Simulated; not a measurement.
The system is YCo5.

```xyz
6
Lattice="4.9420 0.0000 0.0000 -2.4710 4.2799 0.0000 0.0000 0.0000 3.9760" Properties=species:S:1:pos:R:3 pbc="T T T"
Y     0.0000    0.0000    0.0000
Co   -1.2355    2.1399    1.9880
Co    1.2355    2.1399    1.9880
Co    2.4710    0.0000    1.9880
Co    2.4710    1.4266    0.0000
Co    0.0000    2.8533    0.0000
```

| Quantity | Value |
| --- | --- |
| Program | unnamed code |
| Task | relaxation of cell and atoms |
| Functional | PBEsol |
| Potentials or basis | built-in PAW |
| Cutoff | 420 eV (not typed: the program's choice for these potentials) |
| k mesh | 6 × 6 × 7 |
| Occupations | fermi-dirac, width 0.05 eV |
| Spin | collinear spin, ferromagnetic start |
| Starting moments | [0.0, 2.0, 2.0, 2.0, 2.0, 2.0] μB |

At the start: volume 14.02 Å³/atom.

Problem. Where does the relaxation end?

Solution. It ends after 8 steps and the volume is 13.18 Å³/atom (-6.0 %); space group P6/mmm (No. 191, to 0.05 Å); moment 7.07 μB per cell.

Step by step:
| step | energy change (eV) | largest force (eV/Å) | volume (Å³) |
| --- | --- | --- | --- |
| 1 | 0.0000 | 0.0000 | 84.10 |
| 2 | -0.1483 | 0.0000 | 80.10 |
| 3 | -0.1570 | 0.0000 | 78.97 |
| 4 | -0.1572 | 0.0000 | 79.09 |
| 5 | -0.1573 | 0.0000 | 79.11 |
| 6 | -0.1543 | 0.0000 | 79.11 |
| 7 | -0.1543 | 0.0000 | 79.09 |
| 8 | -0.1543 | 0.0000 | 79.09 |

Final structure:
```xyz
6
Lattice="4.8431 0.0000 0.0000 -2.4216 4.1943 0.0000 0.0000 0.0000 3.8933" Properties=species:S:1:pos:R:3 pbc="T T T"
Y     0.0000    0.0000    0.0000
Co   -1.2108    2.0971    1.9466
Co    1.2108    2.0971    1.9466
Co    2.4216    0.0000    1.9466
Co    2.4216    1.3981    0.0000
Co    0.0000    2.7962    0.0000
```

Caveat: the plane-wave basis is chosen anew once the cell has moved, so the energies of steps on either side of that aren't comparable; the PAW data sets come from PBE, with cores solved anew for the run's functional, which leaves a small shift of forces and pressure.

Cost: a run of the PBEsol cell relaxation behind this (6 atoms in its input) took 2.4 min of wall time on one thread of Intel Xeon at 2.3 GHz, with a peak memory of 0.61 GiB. Launch command: `dft run input.yaml --threads 1 --pin off --max-ram 3584MiB --backend cpu --events-out ev --progress --plain --runs-dir out`. The host was shared, so the time is rough. The program was a development build.
